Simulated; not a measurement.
# BeCo: frozen-core PAW against all-electron methods

```
Be Co
1.0
     2.55899    0.00000    0.00000
     0.00000    2.55899    0.00000
     0.00000    0.00000    2.59747
Be Co
1 1
Direct
  0.00000 0.00000 0.00000
  0.50000 0.50000 0.50000
```

Atom numbers follow the list: Be1, Co2.

The conventional cell has a = 2.559 Å, b = 2.559 Å, c = 2.597 Å, α = 90.00°, β = 90.00°, γ = 90.00°. Be (atom 1) has 8 Co at 2.23 Å and 4 Be at 2.56 Å as nearest neighbours. Co (atom 2) is surrounded by 8 Be at 2.23 Å and 4 Co at 2.56 Å.

The cell is the one relaxed in the Materials Project (mp-2773), not relaxed further here; entries there can be hypothetical. The listed cell was then made from it by scaling, straining or moving an atom.

Other magnetic orders may lie lower; this is the state that the run reached.

Methods: DFT, LDA, PAW with the program's default frozen-core files, scalar-relativistic; DFT, LDA, all-electron PAW with datasets made for the crystal, scalar-relativistic; DFT, LDA, all-electron LAPW, scalar-relativistic.

For PAW: a Γ-centred 13×13×13 k mesh, Fermi–Dirac smearing of 0.03 eV, cutoff 420 eV, spin-polarised from start moments Co2 -2 μB; the PAW files were made with PBE, and the program remakes their frozen cores for this functional. The crystal-made all-electron datasets (AE datasets) take a cutoff of 300 eV at this cell. LAPW targets a basis error of 0.5 meV/atom. The runs share mesh, smearing and spin set-up. Plane-wave (PAW) pressures include the program's estimate of the Pulay term.

Stress and pressure are positive in compression.

The change that made this cell: z strained by +1 % at fixed volume.

| quantity | PAW | AE datasets | LAPW |
| --- | --- | --- | --- |
| pressure (GPa) | -8.43 | -8.59 | -8.60 |
| stress xx (GPa) | -7.54 | -7.70 | -7.71 |
| stress zz (GPa) | -10.21 | -10.36 | -10.38 |
| moment of the cell (μB) | -0.380 | -0.379 | -0.379 |

PAW's pressure differs from the LAPW value by +0.17 GPa.

Timing: 3 timed runs behind this (inputs of 2 atoms) needed 19 to 94 s of wall time each, on one thread (processor not recorded). The program was a development build.
